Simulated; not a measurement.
## NaVSe₂ (R-3m): majority and minority states

The geometry is a structure from the Materials Project, held fixed and not relaxed.

Settings: PBE, 9×9×9 k mesh, Fermi–Dirac smearing of 0.05 eV. LAPW is all-electron LAPW. Site moments are integrated in spheres about the atoms.

The run was typed so:

```yaml
crystal:
  lattice:
    - [1.8815272839, 1.0863002838, 6.7705448474]
    - [-1.8815272839, 1.0863002838, 6.7705448474]
    - [0.0, -2.1726005677, 6.7705448474]
  atoms:
    - { symbol: Na, position: [0.5, 0.5, 0.5] }
    - { symbol: V, position: [0.0, 0.0, 0.0], spin: 1.9 }
    - { symbol: Se, position: [0.2638869, 0.2638869, 0.2638869] }
    - { symbol: Se, position: [0.7361131, 0.7361131, 0.7361131] }
magnetization:
  spin_polarized: true
kpoints:
  mp_grid: { grid: [9, 9, 9] }
scf:
  occupations: { method: fermi_dirac, width: 0.05 }
  lower_state_search: "off"
hamiltonian:
  xc: pbe
  pseudopotentials: { kind: all_electron, lapw: { basis_error: 0.001 } }
output:
  forces: true
  stress: true
  eigenvalues: false
  populations: true
  dos: { projected: true, de: 0.1, e_range: [-8, 5] }
```

Command: `dft run input.yaml --threads 2 --pin off --max-ram 6144MiB --backend cpu --events-out ev --progress --plain --runs-dir out`

Density of states, smoothed by a Gaussian of 0.15 eV:

| E − E_F (eV) | majority (states/eV/cell) | minority (states/eV/cell) |
| --- | --- | --- |
| -7.00 | 0.00 | 0.00 |
| -6.60 | 0.00 | 0.00 |
| -6.20 | 0.00 | 0.00 |
| -5.80 | 0.00 | 0.00 |
| -5.40 | 0.15 | 0.01 |
| -5.00 | 0.88 | 0.45 |
| -4.60 | 1.61 | 1.31 |
| -4.20 | 1.71 | 2.28 |
| -3.80 | 0.76 | 0.73 |
| -3.40 | 1.25 | 1.02 |
| -3.00 | 2.63 | 1.51 |
| -2.60 | 2.02 | 2.95 |
| -2.20 | 1.68 | 2.06 |
| -1.80 | 1.23 | 1.39 |
| -1.40 | 0.67 | 0.91 |
| -1.00 | 0.39 | 0.40 |
| -0.60 | 2.11 | 0.10 |
| -0.20 | 2.73 | 0.00 |
| 0.20 | 2.39 | 0.00 |
| 0.60 | 0.04 | 0.05 |
| 1.00 | 0.05 | 0.95 |
| 1.40 | 1.24 | 1.83 |
| 1.80 | 1.99 | 3.21 |
| 2.20 | 1.66 | 2.14 |
| 2.60 | 0.06 | 2.33 |
| 3.00 | 0.00 | 1.77 |
| 3.40 | 0.04 | 0.07 |
| 3.80 | 0.23 | 0.08 |
| 4.20 | 0.56 | 0.33 |

Problem. What spin moment does the cell carry?

Solution. 2.00 μB. Site moments (μB): Na1 0.00, V2 1.97, Se3 -0.08, Se4 -0.08.

Problem. How large is the spin polarisation of the states at the Fermi level?

Solution. (N↑ − N↓)/(N↑ + N↓) = +100 %, from 5.83 and 0.00 states/eV; these are averaged over the run's smearing, not the smoothing of the table, and they move with the mesh.

Löwdin populations of d and f shells (filled inner shells left out):

| shell | up | down |
| --- | --- | --- |
| V2 3d | 2.95 | 0.77 |

The runs typed with the search for lower states off end where their start leads. These are results for the start and cell typed. The real compound can order otherwise, in a larger cell, or not at all, since semilocal functionals without spin fluctuations often overstate magnetism; near a collapse of the moment, mesh and smearing move it by tens of per cent.

Run time: the run behind this (4 atoms in its input) needed 3.2 min of wall time on 2 threads of Arm Neoverse N1, with a peak memory of 1.1 GiB. The host was shared, and the program was a development build.
